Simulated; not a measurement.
A run of the program:

Contents of input.yaml:

```yaml
crystal:
  lattice:
    - [3.6035012298, 0.0, 0.0]
    - [-1.8017506149, 3.1207236076, 0.0]
    - [0.0, 0.0, 6.5255863808]
  atoms:
    - { symbol: Te, position: [0.0, 0.0, 0.7470097] }
    - { symbol: Ti, position: [0.3333333333, 0.6666666667, 0.03326523] }
    - { symbol: S, position: [0.6666666667, 0.3333333333, 0.21972407] }
kpoints:
  mp_grid: { grid: [9, 9, 4] }
scf:
  occupations: { method: fermi_dirac, width: 0.05 }
hamiltonian:
  xc: pbesol
  pseudopotentials: { kind: all_electron, lapw: { basis_error: 0.002 } }
output:
  forces: true
  stress: true
relax:
  f_tol: 0.005
  max_steps: 60
  cell: { p_target: 10 }
```

Potentials or basis: all-electron LAPW, scalar-relativistic.

Command:

```bash
$ dft run input.yaml --threads 2 --pin off --max-ram 8192MiB --backend cpu --events-out ev --progress --plain --runs-dir out
```

Hardware: 2 threads of Arm Neoverse V2, with other jobs on the host.

Q: How long does it take, and how much memory?

A: Wall time 81 s on 2 threads of Arm Neoverse V2 (shared host), peak memory 0.39 GiB. Counts: scf iterations 52, plane waves 653, k points 43, bands 30, ion steps 8.
